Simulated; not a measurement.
**Cu2O with an O vacancy: what each run costs**

Cu2O with an O vacancy, cell charge +2. Cell: 47 atoms, space group P-43m, a = 8.520 Å, b = 8.520 Å, c = 8.520 Å, α = 90.00°, β = 90.00°, γ = 90.00°.

All runs are DFT with the program on 4 threads of Intel Xeon 6975P-C (Granite Rapids) (x86_64; 16 cores open to the job, memory cap 8.0 GiB, no GPU), a shared host.

Task: Rank the runs by wall time, shortest first.
A. single point, PBE, 420 eV, 2×2×2 k-points, smearing 0.01 eV
B. relaxation of the ions, PBE, 420 eV, 2×2×2 k-points, smearing 0.01 eV
C. single point at relaxed positions, r2SCAN, 500 eV, 2×2×2 k-points, smearing 0.01 eV

Result: A (23 s, 4.1 GiB), C (39 s, 6 GiB), B (65 s, 5 GiB).
